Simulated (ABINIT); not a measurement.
# Ag (Im-3m) in ABINIT: convergence with cutoff

Aim: find how far cutoff must go before the results for Ag settle, at PBE. This setting moves, with any that are tied to it; all else stays.

All numbers are computed with ABINIT 10.8.3 (patched build); they aren't measurements. Logs are shortened: lines on timing, memory, paths and dates and some standing lists are left out, and cuts for length are marked. The log counts tension as positive stress, the text compression.

**1. The structure**

Symmetry: Im-3m, No. 229, cubic system. Conventional cell: a = 3.311 Å, b = 3.311 Å, c = 3.311 Å, α = 90.00°, β = 90.00°, γ = 90.00°. Ag (site symmetry m-3m) has 8 Ag at 2.87 Å as nearest neighbours.

This isn't the form of Ag at room conditions, which is fcc.

**2. With cutoff 16.5 Ha**

run.abi reads:

```
pp_dirpath "./"
pseudos "Ag.upf"

acell 3*1.0 Angstrom
rprim
    -1.6556540000     1.6556540000     1.6556540000
     1.6556540000    -1.6556540000     1.6556540000
     1.6556540000     1.6556540000    -1.6556540000
ntypat 1
znucl 47
natom 1
typat 1
xcart
     0.0000000000     0.0000000000     0.0000000000

ecut 16.5

kptopt 1
ngkpt 11 11 11
nshiftk 1
shiftk 0.0 0.0 0.0

ixc 11

nband 14
occopt 3
tsmear 0.00183747

nstep 100
tolvrs 1.0e-10

iomode 3
prtwf 0
prtden 0
prteig 0
prtebands 0
enunit 2
```

Potentials or basis: PseudoDojo NC SR PBE v0.5 standard.

On the command line:

```bash
abinit run.abi > log 2>&1
```

Run time: 5.3 s. Hardware: 1 thread of Arm Neoverse V2, shared host; peak memory 0.06 GiB.

The run converged, but runs of this kind are known to go wrong with this program or these potentials, so none of its numbers is taken as a property of the crystal.

Caveat: the pressure is absurd: the run is broken; the cutoff is short for stress, so the pressure is rough; the pressure on the cell as given is tens of GPa.

**3. With cutoff 20.5 Ha**

run.abi: that of step 2 with these lines changed.

```diff
@@ -15,3 +15,3 @@
 
-ecut 16.5
+ecut 20.5
```

Potentials or basis: PseudoDojo NC SR PBE v0.5 standard.

On the command line:

```bash
abinit run.abi > log 2>&1
```

It took 7.5 s on 1 thread of Arm Neoverse V2, shared host; peak memory 0.06 GiB.

The run converged. Its results:

- Free energy: -4210.1932 eV
- Pressure: -271.4 GPa
- Band gap on the k mesh: none (metal or under the smearing width)
- Valence electrons inside the program's atomic spheres: Ag 16.28 (radii [1.0584] Å)

**4. With cutoff 24.5 Ha**

run.abi: that of step 3 with these lines changed.

```diff
@@ -15,3 +15,3 @@
 
-ecut 20.5
+ecut 24.5
```

On the command line:

```bash
abinit run.abi > log 2>&1
```

Wall time 11 s (1 thread of Arm Neoverse V2, shared host); peak memory 0.06 GiB.

The run converged. Its results:

```
Free energy                                           : -4215.7949 eV
Pressure                                              : -112.9 GPa
Band gap on the k mesh                                : none (metal or under the smearing width)
Valence electrons inside the program's atomic spheres : Ag 16.30 (radii [1.0584] Å)
```

**5. With cutoff 28.5 Ha**

run.abi: that of step 4 with these lines changed.

```diff
@@ -15,3 +15,3 @@
 
-ecut 24.5
+ecut 28.5
```

On the command line:

```bash
abinit run.abi > log 2>&1
```

Wall time 13 s (1 thread of Arm Neoverse V2, shared host); peak memory 0.07 GiB.

Results (log left out):

* Free energy: -4217.6114 eV
* Pressure: -40.5 GPa
* Band gap on the k mesh: none (metal or under the smearing width)
* Valence electrons inside the program's atomic spheres: Ag 16.33 (radii [1.0584] Å)

**6. With cutoff 35 Ha**

run.abi: that of step 5 with these lines changed.

```diff
@@ -15,3 +15,3 @@
 
-ecut 28.5
+ecut 35.0
```

Potentials or basis: PseudoDojo NC SR PBE v0.5 standard.

On the command line:

```bash
abinit run.abi > log 2>&1
```

It took 17 s on 1 thread of Arm Neoverse V2, shared host; peak memory 0.07 GiB.

The run converged. Its results:

* Free energy: -4218.2214 eV
* Pressure: -5.1 GPa
* Band gap on the k mesh: none (metal or under the smearing width)
* Valence electrons inside the program's atomic spheres: Ag 16.33 (radii [1.0584] Å)

**7. With cutoff 41 Ha**

run.abi: that of step 6 with these lines changed.

```diff
@@ -15,3 +15,3 @@
 
-ecut 35.0
+ecut 41.0
```

On the command line:

```bash
abinit run.abi > log 2>&1
```

Wall time 20 s (1 thread of Arm Neoverse V2, shared host); peak memory 0.07 GiB.

The run converged. Its results:

| Quantity | Value |
| --- | --- |
| Free energy | -4218.2620 eV |
| Pressure | -1.0 GPa |
| Band gap on the k mesh | none (metal or under the smearing width) |
| Valence electrons inside the program's atomic spheres | Ag 16.30 (radii [1.0584] Å) |

**8. With cutoff 47 Ha**

run.abi: that of step 7 with these lines changed.

```diff
@@ -15,3 +15,3 @@
 
-ecut 41.0
+ecut 47.0
```

On the command line:

```bash
abinit run.abi > log 2>&1
```

It took 27 s on 1 thread of Arm Neoverse V2, shared host; peak memory 0.08 GiB.

It converged, with:

- Free energy: -4218.2629 eV
- Pressure: -0.9 GPa
- Band gap on the k mesh: none (metal or under the smearing width)
- Valence electrons inside the program's atomic spheres: Ag 16.31 (radii [1.0584] Å)

**9. With cutoff 55.5 Ha**

run.abi: that of step 8 with these lines changed.

```diff
@@ -15,3 +15,3 @@
 
-ecut 47.0
+ecut 55.5
```

Potentials or basis: PseudoDojo NC SR PBE v0.5 standard.

On the command line:

```bash
abinit run.abi > log 2>&1
```

It took 36 s on 1 thread of Arm Neoverse V2, shared host; peak memory 0.1 GiB.

Results (log left out):

```yaml
Free_energy: -4218.2631 eV
Pressure: -0.9 GPa
Band_gap_on_the_k_mesh: none (metal or under the smearing width)
Valence_electrons_inside_the_program's_atomic_spheres: Ag 16.32 (radii [1.0584] Å)
```

**10. With cutoff 65.5 Ha**

run.abi: that of step 9 with these lines changed.

```diff
@@ -15,3 +15,3 @@
 
-ecut 55.5
+ecut 65.5
```

Potentials or basis: PseudoDojo NC SR PBE v0.5 standard.

On the command line:

```bash
abinit run.abi > log 2>&1
```

run.abo:

```text
.Version 10.8.3 of ABINIT
 Symmetries : space group Im -3 m (#229); Bravais cI (body-center cubic)
================================================================================
 Values of the parameters that define the memory need of the present run
     intxc =       0    ionmov =       0      iscf =       7    lmnmax =       6
     lnmax =       6     mgfft =      40  mpssoang =       3    mqgrid =    3001
     natom =       1  nloc_mem =       1    nspden =       1   nspinor =       1
    nsppol =       1      nsym =      48    n1xccc =    2501    ntypat =       1
    occopt =       3   xclevel =       2
       mpw =        3129          nfft =       64000          nkpt =          56
================================================================================
================================================================================

--------------------------------------------------------------------------------
------------- Echo of variables that govern the present computation ------------
--------------------------------------------------------------------------------
 -outvars: echo values of preprocessed input variables --------
            acell      1.8897261259E+00  1.8897261259E+00  1.8897261259E+00 Bohr
              amu      1.07868200E+02
             ecut      6.55000000E+01 Hartree
           enunit           2
                       outvar_i_n : Printing only first  50 k-points.
              ixc          11
                       outvar_i_n : Printing only first  50 k-points.
         kptrlatt       11    0    0      0   11    0      0    0   11
          kptrlen      5.96103625E+01
            natom           1
            nband          14
            ngfft          40      40      40
             nkpt          56
            nstep         100
             nsym          48
           ntypat           1
                       prtocc : prtvol=0, do not print more k-points.
           occopt           3
           prtden           0
        prtebands           0
           prteig           0
            prtwf           0
            rprim     -1.6556540000E+00  1.6556540000E+00  1.6556540000E+00
                       1.6556540000E+00 -1.6556540000E+00  1.6556540000E+00
                       1.6556540000E+00  1.6556540000E+00 -1.6556540000E+00
          spgroup         229
           tolvrs      1.00000000E-10
           tsmear      1.83747000E-03 Hartree
            typat      1
                       outvars : Printing only first  50 k-points.
            znucl       47.00000

================================================================================

 chkinp: Checking input parameters for consistency.

================================================================================
== DATASET  1 ==================================================================

--- !DatasetInfo
iteration_state: {dtset: 1, }
dimensions: {natom: 1, nkpt: 56, mband: 14, nsppol: 1, nspinor: 1, nspden: 1, mpw: 3129, }
cutoff_energies: {ecut:  65.5, pawecutdg:  -1.0, }
electrons: {nelect:   1.90000000E+01, charge:   0.00000000E+00, occopt:   3.00000000E+00, tsmear:   1.83747000E-03, }
[... 68 lines left out ...]
pressure_GPa:  -8.5595E-01
xred      :
- [  0.0000E+00,   0.0000E+00,   0.0000E+00, Ag]
cartesian_forces: # hartree/bohr
- [ -0.00000000E+00,  -0.00000000E+00,  -0.00000000E+00, ]
force_length_stats: {min:   0.00000000E+00, max:   0.00000000E+00, mean:   0.00000000E+00, }
...

 Integrated electronic density in atomic spheres:
 ------------------------------------------------
 Atom  Sphere_radius  Integrated_density
    1        2.00000         16.32393510
================================================================================

 ----iterations are completed or convergence reached----

 Mean square residual over all n,k,spin=   29.002E-08; max=  14.681E-05
 reduced coordinates (array xred) for    1 atoms
       0.000000000000      0.000000000000      0.000000000000
 rms dE/dt=  0.0000E+00; max dE/dt=  0.0000E+00; dE/dt below (all hartree)
    1       0.000000000000      0.000000000000      0.000000000000

 cartesian coordinates (angstrom) at end:
    1      0.00000000000000     0.00000000000000     0.00000000000000

 cartesian forces (hartree/bohr) at end:
    1     -0.00000000000000    -0.00000000000000    -0.00000000000000
 frms,max,avg= 0.0000000E+00 0.0000000E+00   0.000E+00  0.000E+00  0.000E+00 h/b

 cartesian forces (eV/Angstrom) at end:
    1     -0.00000000000000    -0.00000000000000    -0.00000000000000
 frms,max,avg= 0.0000000E+00 0.0000000E+00   0.000E+00  0.000E+00  0.000E+00 e/A
 length scales=  1.889726125908  1.889726125908  1.889726125908 bohr
              =  1.000000000000  1.000000000000  1.000000000000 angstroms
 Fermi (or HOMO) energy (hartree) =   0.36474   Average Vxc (hartree)=  -0.45201
 Eigenvalues (hartree) for nkpt=  56  k points:
 kpt#   1, nband= 14, wtk=  0.00075, kpt=  0.0000  0.0000  0.0000 (reduced coord)
  -3.00990   -1.66502   -1.66502   -1.66502    0.09583    0.19330    0.19330    0.19330
   0.23768    0.23768    1.02299    1.02299    1.02299    1.21595
      occupation numbers for kpt#   1
   2.00000    2.00000    2.00000    2.00000    2.00000    2.00000    2.00000    2.00000
   2.00000    2.00000    0.00000    0.00000    0.00000    0.00000
 prteigrs : prtvol=0 or 1, do not print more k-points.

 Fermi (or HOMO) energy (eV) =   9.92505   Average Vxc (eV)= -12.29977
 Eigenvalues (   eV  ) for nkpt=  56  k points:
 kpt#   1, nband= 14, wtk=  0.00075, kpt=  0.0000  0.0000  0.0000 (reduced coord)
 -81.90343  -45.30752  -45.30752  -45.30752    2.60760    5.26005    5.26005    5.26005
   6.46773    6.46773   27.83704   27.83704   27.83704   33.08773
 prteigrs : prtvol=0 or 1, do not print more k-points.

--- !EnergyTerms
iteration_state     : {dtset: 1, }
comment             : Components of total free energy in Hartree
kinetic             :  5.29663228669508E+01
hartree             :  3.68627556535936E+01
xc                  : -2.31541435330924E+01
Ewald energy        : -1.04975675069167E+02
psp_core            :  4.27396555879258E+00
local_psp           : -1.19104693148151E+02
non_local_psp       : -1.88671727974165E+00
internal            : -1.55018184950816E+02
'-kT*entropy'       : -1.25528012144496E-04
total_energy        : -1.55018310478828E+02
total_energy_eV     : -4.21826312163879E+03
band_energy         : -1.36745957263092E+01
...

 Cartesian components of stress tensor (hartree/bohr^3)
  sigma(1 1)=  2.90931861E-05  sigma(3 2)=  0.00000000E+00
  sigma(2 2)=  2.90931861E-05  sigma(3 1)=  0.00000000E+00
  sigma(3 3)=  2.90931861E-05  sigma(2 1)=  0.00000000E+00

-Cartesian components of stress tensor (GPa)         [Pressure= -8.5595E-01 GPa]
- sigma(1 1)=  8.55951085E-01  sigma(3 2)=  0.00000000E+00
- sigma(2 2)=  8.55951085E-01  sigma(3 1)=  0.00000000E+00
- sigma(3 3)=  8.55951085E-01  sigma(2 1)=  0.00000000E+00

== END DATASET(S) ==============================================================
================================================================================

 -outvars: echo values of variables after computation  --------
            acell      1.8897261259E+00  1.8897261259E+00  1.8897261259E+00 Bohr
           etotal     -1.5501831048E+02
            fcart     -0.0000000000E+00 -0.0000000000E+00 -0.0000000000E+00
            rprim     -1.6556540000E+00  1.6556540000E+00  1.6556540000E+00
                       1.6556540000E+00 -1.6556540000E+00  1.6556540000E+00
                       1.6556540000E+00  1.6556540000E+00 -1.6556540000E+00
           strten      2.9093186058E-05  2.9093186058E-05  2.9093186058E-05
                       0.0000000000E+00  0.0000000000E+00  0.0000000000E+00
 Calculation completed.
```

Run time: 40 s. Hardware: 1 thread of Arm Neoverse V2, shared host; peak memory 0.1 GiB.

Results:

- Free energy: -4218.2631 eV
- Pressure: -0.9 GPa
- Band gap on the k mesh: none (metal or under the smearing width)
- Valence electrons inside the program's atomic spheres: Ag 16.32 (radii [1.0584] Å)

**11. Summary**

| cutoff | energy less the tightest run, at zero smearing (meV/atom) | pressure (GPa) | SCF cycles | CPU time (s) | peak memory (GiB) |
| --- | --- | --- | --- | --- | --- |
| 16.5 Ha | 23046.68 | -572.25 | 8 | 5.3 | 0.06 |
| 20.5 Ha | 8070.10 | -271.39 | 7 | 7.5 | 0.06 |
| 24.5 Ha | 2468.21 | -112.87 | 8 | 11 | 0.06 |
| 28.5 Ha | 651.75 | -40.46 | 7 | 13 | 0.07 |
| 35 Ha | 41.69 | -5.13 | 8 | 17 | 0.07 |
| 41 Ha | 1.07 | -1.03 | 8 | 20 | 0.07 |
| 47 Ha | 0.27 | -0.86 | 8 | 27 | 0.08 |
| 55.5 Ha | 0.07 | -0.85 | 8 | 36 | 0.1 |
| 65.5 Ha | 0.00 | -0.86 | 8 | 40 | 0.1 |

Against the tightest run, the energy stays within 1 meV/atom from 47 Ha on; the pressure stays within 0.1 GPa from 47 Ha on. The tightest run that finished is the yardstick and may itself not be fully converged.
